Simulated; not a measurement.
Input file:

```yaml
crystal:
  lattice:
    - [3.52220595, 0.03635, -0.03635]
    - [0.03635, 3.52220595, 0.03635]
    - [-0.03635, 0.03635, 3.52220595]
  atoms:
    - { symbol: Mg, position: [0.0, 0.0, 0.0] }
    - { symbol: Tl, position: [0.5, 0.5, 0.5] }
basis:
  ecutwfc: 420
kpoints:
  mp_grid: { grid: [12, 12, 12] }
hamiltonian:
  xc: pbesol
scf:
  occupations: { method: gaussian, width: 0.1 }
output:
  forces: true
  stress: true
  eigenvalues: true
```

Run as
```bash
dft run input.yaml --threads 1 --pin off --max-ram 1331MiB --backend cpu --events-out ev --progress --plain --runs-dir out
```

Level of theory: DFT PBEsol, scalar-relativistic, plane waves, PAW.

Abridged output:

```
Pseudopotentials: kind: paw
Pseudopotential: Mg, paw, valence charge 10, recommended cutoff 420 eV (normal)
Pseudopotential: Tl, paw, valence charge 13, recommended cutoff 420 eV (normal)
Functional definition: PBEsol
Crystal: 2 atoms, lattice volume = 43.682 Å³
Basis set: ecut = 420 eV, 853 PW (Γ), exchange–correlation on 48×48×48 points (8 copies of the dense FFT grid, shifted against one another)
Bands: 16, of which v1, the nominal top of the filled ones, is band 12 counted from 1 (11 counted from 0)
Symmetry: 12 space group operations
Space group: R-3m (ITA 166), of the structure as read, at distance tolerance 3.5e-5 Å
k-points: 189 of 1728
Initial density: superposition of atomic densities (neutral atoms: chi_scale 0, normalization atom), corrected by the library's trained network
Initial wavefunctions: pseudopotential atomic-orbital guess
Functional: x = pbesol(κ = 0.804, μ = 0.12345679), c = pbesol(β = 0.046)
SCF iter   1: F=—  HF=-13207.856706 eV  |F-HF|=—  |Δ(HF+E_count)|=         —  Δρ=3.41e-3  dr2=8.17e-3  ethr=1.77e-3  ⟨swp⟩=5.1  Hψ=14877  notcnv=0
SCF iter   2: F=—  HF=-13207.853372 eV  |F-HF|=—  |Δ(HF+E_count)|=   3.33e-3  Δρ=1.97e-3  dr2=3.47e-3  ethr=3.55e-5  ⟨swp⟩=1.1  Hψ=4641  notcnv=0
SCF iter   3: F=—  HF=-13207.851788 eV  |F-HF|=—  |Δ(HF+E_count)|=   1.58e-3  Δρ=2.27e-4  dr2=2.53e-5  ethr=1.51e-5  ⟨swp⟩=2.1  Hψ=3552  notcnv=0
SCF iter   4: F=—  HF=-13207.851812 eV  |F-HF|=—  |Δ(HF+E_count)|=   2.46e-5  Δρ=9.74e-5  dr2=4.41e-6  ethr=1.10e-7  ⟨swp⟩=2.0  Hψ=5133  notcnv=0
SCF iter   5: F=—  HF=-13207.851810 eV  |F-HF|=—  |Δ(HF+E_count)|=   1.63e-6  Δρ=1.65e-5  dr2=1.95e-7  ethr=1.92e-8  ⟨swp⟩=2.0  Hψ=4371  notcnv=0
SCF iter   6: F=-13207.851810 eV  HF=-13207.851810 eV  |F-HF|=1.85e-9  |Δ(HF+E_count)|=   2.69e-8  Δρ=1.59e-6  dr2=7.92e-10  ethr=4.35e-10  ⟨swp⟩=6.2  Hψ=13017  notcnv=0
SCF 1 converged in 6 iterations: F = -13207.851810 eV  dr2 = 7.92e-10
SCF converged after 6 iterations
Free energy (F): -13207.851810 eV
Harris-Foulkes:  -13207.851810 eV  (|F-HF|=1.85e-9)
Internal energy: -13207.848376 eV  (E = F + TS)
E sigma→0 (E₀):  -13207.850093 eV
Entropy (-TS):   -0.003434 eV (-1.717 meV/atom)
Fermi energy:    10.475331 eV
--- Per-component energies (eV) ---
  E_band       = -309.213155
  E_kinetic    = 411.566923
  E_local      = -2327.311361  (includes V_loc(G=0)·N_el)
  E_nonlocal   = 414.802675
  E_hartree    = 837.214459
  E_xc         = -258.639966
  E_vxc        = -181.132726  (∫ρ·V_xc dr)
  E_paw        = -10299.276806  (= ΣΔE_a)
  E_vpaw       = -301.566853  (= ΣTr[D̂ρ^β])
  E_aug_tail   = 0.000031  (compensation charges beyond the density's cutoff)
  E_ewald      = -1986.301459
  E_core_change = 0.097127  (= ΣΔE_core)
  E_smearing   = -0.003434  (= −TS)
--- Forces (eV/Å), atoms counted from 1 ---
  atom   1  Mg     0.00000000     0.00000000     0.00000000
  atom   2  Tl     0.00000000     0.00000000     0.00000000
--- Stress (GPa, compression-positive) ---
        4.076903      -0.268057       0.268057
       -0.268057       4.076903      -0.268057
        0.268057      -0.268057       4.076903
  P = ⅓ Tr σ = 4.0769 GPa (40.769 kbar)
--- Band table (eV; the first three rows and the last of 189) ---
  k-point 0: bands = ["-65.7649", "-32.7065", "-32.7065", "-32.7032", "-1.5531", "-1.5531", "-1.1108", "-1.0840", "-1.0840", "0.2185", "12.8416", "13.0475", "13.0475", "14.7191", "15.8863", "15.8863"]
  k-point 1: bands = ["-65.7648", "-32.7068", "-32.7065", "-32.7033", "-1.5500", "-1.5286", "-1.1191", "-1.0955", "-1.0861", "0.3070", "11.8294", "13.0177", "13.1473", "15.1106", "15.9169", "16.8259"]
  k-point 2: bands = ["-65.7648", "-32.7076", "-32.7064", "-32.7035", "-1.5414", "-1.4650", "-1.1473", "-1.1265", "-1.0858", "0.5763", "10.1206", "13.3067", "13.4395", "15.4010", "16.0065", "18.8139"]
  k-point 188: bands = ["-65.7642", "-32.7112", "-32.7112", "-32.7075", "-1.5006", "-1.4895", "-1.4895", "-0.8396", "-0.8396", "7.0217", "9.8960", "9.8960", "10.1201", "12.5552", "12.5552", "12.8941"]
```

Self-consistency was reached.

Spin–orbit coupling is left out, which can shift energies with elements as heavy as these.

Cost: the PBEsol single point behind this (2 atoms in its input) took 2.7 s of wall time on one thread (processor not recorded). The program was a development build.
